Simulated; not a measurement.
Theory: DFT PBE, scalar-relativistic, plane waves, PAW. Settings: cutoff 420 eV, Γ-centred meshes spaced at most about 0.3 Å⁻¹, and about 0.25 Å⁻¹ or finer for metals (2π included), Gaussian smearing. No spin polarisation.

These are static total energies at zero pressure.

Problem. Order these relaxed structures of BiBr3 by energy, lowest first, with the energy over the lowest of them.
A.

```
CELL_PARAMETERS angstrom
4.77006 0.00000 0.00000
0.00000 4.77006 0.00000
0.00000 0.00000 4.77006
ATOMIC_POSITIONS crystal
Bi 0.00000 0.00000 0.00000
Br 0.00000 0.50000 0.50000
Br 0.50000 0.00000 0.50000
Br 0.50000 0.50000 0.00000
```

B.

```
CELL_PARAMETERS angstrom
7.58350 0.00000 0.00000
-3.79175 6.56750 0.00000
0.00000 0.00000 3.87795
ATOMIC_POSITIONS crystal
Bi 0.00000 0.00000 0.71527
Br 0.28887 0.00000 0.24454
Br 0.00000 0.28887 0.24454
Br 0.71113 0.71113 0.24454
```

C.

```
CELL_PARAMETERS angstrom
7.80450 0.00000 0.00000
0.00000 7.80450 0.00000
0.00000 0.00000 5.99813
ATOMIC_POSITIONS crystal
Bi 0.50000 0.00000 0.03453
Bi 0.00000 0.50000 0.96547
Br 0.82730 0.82730 0.00000
Br 0.67270 0.32730 0.00000
Br 0.50000 0.00000 0.47741
Br 0.17270 0.17270 0.00000
Br 0.32730 0.67270 0.00000
Br 0.00000 0.50000 0.52259
```

Solution. B (0 meV/atom), C (38 meV/atom), A (685 meV/atom). Forms: B P31m; C P42_12; A Pm-3m. Counting Br atoms around Bi (those within 1.25 times the shortest such distance or 1.15 times the sum of covalent radii, 1.27 where that leaves under three; a plus sign parts nearer from farther groups; the shortest distance is added where it exceeds 1.18 times the sum of covalent radii): B has Bi 6; C has Bi 1+4; A has Bi 12 from 3.4 Å. All come from invented guesses. The lowest form computed isn't among them: it has space group C2/m (No. 12), 43.4 Å³/atom, is reached from a cell as deposited in COD and lies 69 meV/atom below the best shown.

Weakly bound directions are ill-defined at this level, which has no dispersion term (P31m), and this can change margins and order among such cells. These runs have no spin–orbit coupling, which can matter for Bi. Cells relaxed within their symmetry can be saddle points. Some candidate types were left out of the draw beforehand, so a known form may be missing.
